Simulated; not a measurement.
**GaN: a N atom hops into a vacancy**

Aim: the barrier for N15 to jump 3.14 Å into the empty N site beside it, in a 2×2×1 supercell of GaN with one N atom removed. The band relaxes its own ends first.

The COD entry's cell or inner coordinates are ideal or old and differ from later refinements, so a difference from it is no clean test against experiment.

All numbers below are computed with an electronic-structure code (DFT PBE, plane waves, PAW, scalar-relativistic, no spin polarisation).

## Step 1: The system as given

The cell holds 15 atoms (Ga8N7): a = 6.351 Å, b = 6.351 Å, c = 5.165 Å, α = 90.00°, β = 90.00°, γ = 60.00°.

The empty site lies at (1.55, 6.41, 7.10) Å, and N15 starts at (-0.01, 7.34, 4.54) Å. All atoms were shaken by about 0.02 Å to break the symmetry.

Structure file:

```xyz
15
Lattice="3.1754 5.4999 0.0000 -3.1754 5.4999 0.0000 0.0000 0.0000 5.1652" Properties=species:S:1:pos:R:3 pbc="T T T"
Ga   -0.0296    3.6524    0.0128
Ga   -0.0134    1.8451    2.5711
N     0.0235    3.6443    1.9208
N    -0.0319    1.8560    4.5252
Ga   -1.5958    6.3942   -0.0186
Ga   -1.5846    4.5788    2.6110
N    -1.5818    6.3934    1.9375
N    -1.5556    4.6094    4.5141
Ga    1.5789    6.4241   -0.0009
Ga    1.5766    4.5825    2.6080
N     1.5919    4.5850    4.5129
Ga    0.0355    9.1444   -0.0139
Ga   -0.0039    7.3191    2.5954
N    -0.0282    9.1531    1.9693
N    -0.0051    7.3410    4.5361
```

## Step 2: Relaxing the ends and the band

crystal.atoms is the first end and neb.final_atoms the second, which differs in N15 alone.

input.yaml

```yaml
crystal:
  lattice:
    - [3.17535544, 5.49987696, 0.0]
    - [-3.17535544, 5.49987696, 0.0]
    - [0.0, 0.0, 5.165179]
  atoms:
    - { symbol: Ga, position: [0.32738818, 0.33670475, 0.00248297] }
    - { symbol: Ga, position: [0.16563384, 0.16984702, 0.49777427] }
    - { symbol: "N", position: [0.33500794, 0.32761106, 0.37187529] }
    - { symbol: "N", position: [0.16370872, 0.17376088, 0.87610028] }
    - { symbol: Ga, position: [0.33002722, 0.83257177, -0.00361056] }
    - { symbol: Ga, position: [0.16674962, 0.66578373, 0.50549106] }
    - { symbol: "N", position: [0.33216714, 0.83030199, 0.3751007] }
    - { symbol: "N", position: [0.17409366, 0.66399424, 0.87394836] }
    - { symbol: Ga, position: [0.83263892, 0.33541185, -0.00017188] }
    - { symbol: Ga, position: [0.66485307, 0.16834496, 0.5049194] }
    - { symbol: "N", position: [0.66749068, 0.16617339, 0.87372119] }
    - { symbol: Ga, position: [0.83691427, 0.8257454, -0.00270045] }
    - { symbol: Ga, position: [0.66477351, 0.66601029, 0.50247909] }
    - { symbol: "N", position: [0.82767836, 0.8365648, 0.38125678] }
    - { symbol: "N", position: [0.66657896, 0.66817421, 0.87820175] }
kpoints:
  mp_grid: { grid: [3, 3, 3] }
magnetization:
  spin_polarized: false
scf:
  occupations: { method: cold, width: 0.15 }
hamiltonian:
  pseudopotentials: { kind: paw }
  xc: pbe
basis:
  ecutwfc: 420
neb:
  images: 5
  relax_end_points: true
  climbing: true
  f_tol: 0.1
  max_iterations: 40
  order_check: false
  final_atoms:
    - { symbol: Ga, position: [0.32738818, 0.33670475, 0.00248297] }
    - { symbol: Ga, position: [0.16563384, 0.16984702, 0.49777427] }
    - { symbol: "N", position: [0.33500794, 0.32761106, 0.37187529] }
    - { symbol: "N", position: [0.16370872, 0.17376088, 0.87610028] }
    - { symbol: Ga, position: [0.33002722, 0.83257177, -0.00361056] }
    - { symbol: Ga, position: [0.16674962, 0.66578373, 0.50549106] }
    - { symbol: "N", position: [0.33216714, 0.83030199, 0.3751007] }
    - { symbol: "N", position: [0.17409366, 0.66399424, 0.87394836] }
    - { symbol: Ga, position: [0.83263892, 0.33541185, -0.00017188] }
    - { symbol: Ga, position: [0.66485307, 0.16834496, 0.5049194] }
    - { symbol: "N", position: [0.66749068, 0.16617339, 0.87372119] }
    - { symbol: Ga, position: [0.83691427, 0.8257454, -0.00270045] }
    - { symbol: Ga, position: [0.66477351, 0.66601029, 0.50247909] }
    - { symbol: "N", position: [0.82767836, 0.8365648, 0.38125678] }
    - { symbol: "N", position: [0.8274404, 0.33794372, 1.37397559] }
```

Run with:

```sh
$ dft run input.yaml --threads 4 --pin off --max-ram 8192MiB --backend cpu --events-out ev --progress --plain --runs-dir out
```

What does the calculation give? Wanted: relaxation of the ends; barrier forwards; barrier backwards; second end relative to first; highest image.

The runs gave:

| quantity | value |
| --- | --- |
| relaxation of the ends | 0.311 eV lower, moves up to 0.14 Å; 0.247 eV lower, moves up to 0.13 Å |
| barrier forwards | 2.67 eV |
| barrier backwards | 2.67 eV |
| second end relative to first | 0.000 eV |
| highest image | 4 of 0 to 6, climbing |
| band iterations | 18 |

In words: The barrier from the first end is 2.67 eV, 103 times kT at 300 K, which at an assumed attempt frequency of 10^13 s⁻¹ means a rate near 10^-32 s⁻¹. The ends differ by 1 meV at most. The input switches the test of curvatures off, so the top was not shown to be a first-order saddle. The cell of 15 atoms is small, so the barrier is not converged with size.

The run behind this (15 atoms in its input) took 13 min of wall time on 4 threads of Intel Xeon Platinum 8488C (Sapphire Rapids), with a peak memory of 1.4 GiB. The host was shared, and the program was a development build.
